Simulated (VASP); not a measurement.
# Find the fault: SnSe₂, charged layer

SnSe₂, sheet, 3 atoms in the cell. RPBE; PAW potentials Sn_d, Se (PBE set).

VASP stops with «LDIPOL = .TRUE. must be selected only for cubic supercells, since the quadrupole corrections are currently only implemented for this specific geometry. Please change your box, or set LDIPOL=.FALSE».

The input:

INCAR.step1:
```
PREC     = Accurate       # precision mode
ENCUT    = 310            # plane-wave cutoff, eV
EDIFF    = 1E-6           # SCF threshold, eV
ISMEAR   = 0              # smearing method
SIGMA    = 0.05           # smearing width, eV
LREAL    = False          # projectors in reciprocal space
LASPH    = True           # aspherical terms in the spheres
ALGO     = Normal         # electronic algorithm
NELM     = 150            # most SCF steps
LWAVE    = False          # write WAVECAR
LCHARG   = False          # write CHGCAR
GGA      = RP             # functional
KPAR     = 4            
LDIPOL   = True         
IDIPOL   = 3            
DIPOL    = 0.5 0.5 0.5  
AMIN     = 0.01          
```

INCAR.step2, as INCAR.step1 but for:
```
+ NELECT = 25.98
```

KPOINTS:
```
Automatic mesh
0
Gamma
  17 10 1
  0 0 0
```

POSCAR:
```
SnSe2
1.0
    3.9118425605      0.0000000000      0.0000000000
    5.8677638408      3.3877550330      0.0000000000
    0.0000000000      0.0000000000     17.1972597287
Sn Se
1 2
Direct
    0.0000000000      0.0000000000      0.5000000000
    0.0000000000      0.3333333333      0.5929584067
    0.0000000000      0.6666666667      0.4070415933
```

Commands (each step's output is kept before the next begins):
```
cat potpaw_PBE.64/Sn_d/POTCAR potpaw_PBE.64/Se/POTCAR > POTCAR
cp INCAR.step1 INCAR
mpirun -np 4 vasp_std > vasp.out
rm WAVECAR CHG
cp INCAR.step2 INCAR
mpirun -np 4 vasp_std > vasp.out
```

## Answer

Cause: LDIPOL on a charged cell that isn't cubic.

Changes that mend it:
```
(all steps)
- LDIPOL = True
- IDIPOL = 3
- DIPOL = 0.5 0.5 0.5
- AMIN = 0.01
+ KERNEL_TRUNCATION/LTRUNCATE = True
+ KERNEL_TRUNCATION/IDIMENSIONALITY = 2
+ KERNEL_TRUNCATION/ISURFACE = 3
+ KERNEL_TRUNCATION/LCOARSEN = False
```
